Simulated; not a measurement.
A 4-atom cell of ScCuO2 started from a crystallographic database was relaxed with 5 functionals in a plane-wave code, cell and atoms free, the symmetry of the start kept (meshes: PBE 8×8×8, r2SCAN 8×8×8, PBEsol 8×8×8, LDA 8×8×8, HSE06 6×6×6). Spin-unpolarised throughout; all numbers are computed.

The r2SCAN result:
```
CELL_PARAMETERS angstrom
1.60793 0.92834 5.67687
-1.60793 0.92834 5.67687
0.00000 -1.85668 5.67687
ATOMIC_POSITIONS crystal
Sc 0.50000 0.50000 0.50000
Cu 0.00000 0.00000 0.00000
O 0.10696 0.10696 0.10696
O 0.89304 0.89304 0.89304
```

The symmetry is R-3m (No. 166, trigonal); a = 3.216 Å, c = 17.031 Å in the conventional setting, 12.71 Å³ an atom. Sc is surrounded by 6 O at 2.12 Å; Cu is surrounded by 2 O at 1.82 Å; O is surrounded by 1 Cu at 1.82 Å and 3 Sc at 2.12 Å.

(1) What lattice does PBE give?

(2) What lattice does HSE06 give?

(3) Held at the r2SCAN cell, what mean stress do LDA and PBE find, and does its sign point to their own minimum?

Results:

(1) a = 3.244 Å, c = 17.147 Å; the volume differs by +2.5 % from r2SCAN's. Around Sc lie 6 O at 2.13 Å; around Cu lie 2 O at 1.84 Å; around O lie 1 Cu at 1.84 Å and 3 Sc at 2.13 Å.

(2) a = 3.222 Å, c = 17.055 Å; the volume differs by +0.6 % from r2SCAN's. Sc is surrounded by 6 O at 2.12 Å; Cu is surrounded by 2 O at 1.83 Å; O is surrounded by 1 Cu at 1.83 Å and 3 Sc at 2.12 Å.

(3) Yes. LDA -7.24 GPa, and its relaxed volume is -4.6 % from r2SCAN's; PBE +3.50 GPa, and its relaxed volume is +2.5 % from r2SCAN's. Compression counts positive, so a positive stress asks for a larger cell.

Wall-clock times with 4 atoms in the input: PBE band structure, 3.9 s; LDA single point, 4.1 s; PBE relaxation, 12 s; PBEsol relaxation, 13 s; LDA relaxation, 14 s; r2SCAN relaxation, 20 s; HSE06 relaxation, 5.2 min. They ran on 2 threads (processor not recorded). Launch command: `dft run input.yaml --threads 2 --pin off --max-ram 2211MiB --backend cpu --events-out ev --progress --plain --runs-dir out`. Each time covers all that its run computed. The program was a development build.
